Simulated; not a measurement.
**KCl: stiffness from a series of strains**

```yaml
crystal:
  lattice:
    - [0.00000, 3.15610, 3.15610]
    - [3.15610, 0.00000, 3.15610]
    - [3.15610, 3.15610, 0.00000]
  atoms:
    - { symbol: K, position: [0.00000, 0.00000, 0.00000] }
    - { symbol: Cl, position: [0.50000, 0.50000, 0.50000] }
```

Atom numbers follow the list: K1, Cl2.

The conventional cell has a = 6.312 Å, b = 6.312 Å, c = 6.312 Å, α = 90.00°, β = 90.00°, γ = 90.00°. K (atom 1) is surrounded by 6 Cl at 3.16 Å. Around Cl (atom 2) lie 6 K at 3.16 Å.

The structure is an experimental refinement, used without relaxation.

All numbers below come from DFT, PBE, all-electron LAPW, scalar-relativistic.

Numerical set-up: a Γ-centred 7×7×7 k mesh, Fermi–Dirac smearing of 0.03 eV, basis error target 1 meV/atom, no spin polarisation.

The strain is applied along the Cartesian axes of the cell as listed (the other components stay zero). Fractional coordinates are held (clamped ions).

σ is the change of stress from the unstrained cell, whose pressure is 0.58 GPa (positive in compression); in σ tension is positive, so slopes are stress–strain coefficients at that pressure.

Only quantities that a quadratic follows smoothly over the whole series are listed; rougher ones are left out.

```tsv
εzz	σzz (GPa)	σxx (GPa)
-0.0300	-1.58	-0.22
-0.0200	-0.98	-0.15
-0.0100	-0.46	-0.07
0.0000	0.00	0.00
0.0200	0.75	0.14
0.0300	1.05	0.20
```

(1) Fit the series and read off the stiffness at zero strain.

(2) One run, at εzz = 0.0100, is withheld. Predict its row.

Answers

(1) Least-squares fits y = p0 + p1 x + p2 x² to the rows give σzz (GPa): p1 = 43.6, p2 = -300; σxx (GPa): p1 = 7.07, p2 = -12. So C11 = 44 GPa and C12 = 7 GPa, which gives B = (C11 + 2 C12)/3 = 19 GPa.

(2) The fits give 0.41, 0.07; the run gave 0.40, 0.07.

Run times: 7 timed runs behind this (inputs of 2 atoms) needed 4.4 to 7.1 s of wall time each (median 4.6 s), on one thread of Arm Neoverse V1 or Intel Xeon Platinum 8488C (Sapphire Rapids). Launch command: `dft run input.yaml --threads 1 --pin off --max-ram 3072MiB --backend cpu --events-out ev --progress --plain --runs-dir out`. The hosts were shared, so the times are rough. The program was a development build.
